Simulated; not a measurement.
## KH₃O₂: a ladder of calculations

Cell of run 1: a computed structure from the Materials Project (it need not be an observed phase), taken as it stands.

```cif
data_KH3O2
_symmetry_space_group_name_H-M 'P2_1/c'
_symmetry_Int_Tables_number 14
_cell_length_a 5.7810
_cell_length_b 5.6918
_cell_length_c 7.8753
_cell_angle_alpha 90.000
_cell_angle_beta 109.786
_cell_angle_gamma 90.000
loop_
_atom_site_label
_atom_site_type_symbol
_atom_site_symmetry_multiplicity
_atom_site_Wyckoff_symbol
_atom_site_fract_x
_atom_site_fract_y
_atom_site_fract_z
K K 4 e 0.6996 0.7551 0.4234
H5 H 4 e 0.9865 0.9755 0.2468
H9 H 4 e 0.2292 0.7106 0.1539
H13 H 4 e 0.2290 0.7031 0.4585
O17 O 4 e 0.6569 0.2439 0.9148
O18 O 4 e 0.9445 0.1416 0.2374
```

One atom of each set is listed.

All runs are DFT with the program (plane waves and PAW, scalar-relativistic unless spin–orbit coupling is named, Γ-centred meshes, Fermi–Dirac smearing where given) in this cell.

Run 1: PBE, atoms as given; 420 eV, 4×4×3 k-points, smearing 0.02 eV.
Run 2: r2SCAN, atoms as given; 500 eV, 4×4×3 k-points, smearing 0.02 eV.
Run 3: LDA, atoms as given; 420 eV, 4×4×3 k-points, smearing 0.02 eV.

```csv
run,K V_zz (η),O17 V_zz (η),O18 V_zz (η)
1,-0.95 (0.24),-9.96 (0.92),11.70 (0.12)
2,?,?,?
3,-1.04 (0.24),-9.09 (0.94),10.82 (0.12)
```

V_zz in 10²¹ V/m²; 3 of the 6 sets of like atoms are followed.

Task: Estimate the row of run 2.

Result: K: -1.06 (0.22); O17: -10.27 (0.90); O18: 12.10 (0.11). It lies nearest to run 1, from whose tensors on these sites it differs by 0.40 at most (largest principal value of the difference, on O18).

In runs 1, 3 the atoms aren't at the calculated equilibrium (largest force 0.41, 0.74 eV/Å).

Run times: 3 timed runs behind this (inputs of 24 atoms) took 24 to 52 s of wall time each, on one thread of Intel Xeon Platinum 8375C (Ice Lake). Launch command: `dft run input.yaml --threads 1 --pin off --max-ram 2560MiB --backend cpu --events-out ev --progress --plain --runs-dir out`. The hosts were shared, and the program was a development build.
